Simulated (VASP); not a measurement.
Input of a VASP 6.6.1 run:

Contents of INCAR:

```
SYSTEM = In2Pt
ALGO     = Normal         ! electronic algorithm
EDIFF    = 1E-7           ! SCF threshold, eV
EDIFFG   = -0.005         ! ionic threshold
ENCUT    = 520            ! plane-wave cutoff, eV
GGA      = PE             ! functional
IBRION   = 2              ! ionic algorithm
ISIF     = 3              ! what is computed and relaxed
ISMEAR   = 0              ! smearing method
LASPH    = .True.         ! aspherical terms in the spheres
LCHARG   = .False.        ! write CHGCAR
LREAL    = .False.        ! projectors in reciprocal space
LWAVE    = .False.        ! write WAVECAR
NELM     = 120            ! most SCF steps
NSW      = 60             ! ionic steps
POTIM    = 0.3            ! step
PREC     = Accurate       ! precision mode
SIGMA    = 0.1            ! smearing width, eV
```

File KPOINTS:

```
k-points
0
Gamma
  10 10 10
  0 0 0
```

Contents of POSCAR:

```
In2Pt                                   
1.0
   -0.0000000000      3.2382750268      3.2382750268
    3.2382750268     -0.0000000000      3.2382750268
    3.2382750268      3.2382750268     -0.0000000000
  In              Pt            
     2     1
Direct
     0.2500000000000000    0.2500000000000000    0.2500000000000000
     0.7500000000000000    0.7500000000000000    0.7500000000000000
     0.0000000000000000    0.0000000000000000    0.0000000000000000
```

Potentials or basis: VASP PAW PBE potentials, release 64 (In_d, Pt).

Command:

```sh
$ cat potpaw_PBE.64/In_d/POTCAR potpaw_PBE.64/Pt/POTCAR > POTCAR
$ mpirun -np 1 vasp_std > vasp.out
```

(1) Predict the space group after relaxing (to 0.05 Å).

(2) Estimate the relaxed volume.

(3) Estimate the relaxed cell.

(4) Predict the band gap on the k mesh.

Results:

(1) Fm-3m (No. 225).

(2) 22.63 Å³/atom.

(3) a = 4.579 Å, b = 4.579 Å, c = 4.579 Å, α = 60.00°, β = 60.00°, γ = 60.00°.

(4) none (metal or under the smearing width).

The PBE cell relaxation behind this (3 atoms in its input) took 38 s of wall time on one MPI rank of Intel Xeon 6975P-C (Granite Rapids). The host was shared, so the time is rough.
